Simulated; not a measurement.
The system is ScF3.

```
Sc F
1.0
     4.01245    0.00000    0.00000
     0.00000    4.01245    0.00000
     0.00000    0.00000    4.01245
Sc F
1 3
Cartesian
  0.0000 0.0000 0.0000
  0.0000 0.0000 2.0062
  0.0000 2.0062 0.0000
  2.0062 0.0000 0.0000
```

Program: an electronic-structure code. Alike in all runs: potentials or basis built-in PAW; no spin polarisation; cell as given.

Question: Order these runs on this cell by their band gap on the k mesh, lowest first.
A. level PBEsol; k mesh 7 × 7 × 7; cutoff (eV) 420; smearing fixed
B. level PBE0; k mesh 4 × 4 × 4; cutoff (eV) 420; smearing fermi-dirac 0.05 eV; points for each segment of the path 4
C. level HSE03; k mesh 4 × 4 × 4; cutoff (eV) 420; smearing fermi-dirac 0.05 eV; points for each segment of the path 4
D. level r2SCAN; k mesh 7 × 7 × 7; cutoff (eV) 500; smearing fermi-dirac 0.05 eV; points for each segment of the path 14
E. level r2SCANh; k mesh 4 × 4 × 4; cutoff (eV) 500; smearing fermi-dirac 0.05 eV; points for each segment of the path 4

Answer: A (6.32 eV), D (7.09 eV), E (8.29 eV), C (8.56 eV), B (9.67 eV).

Caveats: odd divisions of the mesh miss points on the zone boundary, where band edges often lie, so the gap on the mesh can be too wide (some runs).

A k mesh can miss the band edges.

Not every run made on this cell is shown here.

Run times: 5 timed runs behind this (inputs of 4 atoms) needed 5.2 s to 7.5 min of wall time each (median 2.2 min), on 2 threads of various Arm Neoverse and Intel Xeon processors. Among them: r2SCAN band structure, 5.2 s; PBE0 band structure, 7.5 min. The times give a sense of scale, and aren't a controlled comparison. The hosts were shared, and the program was a development build.
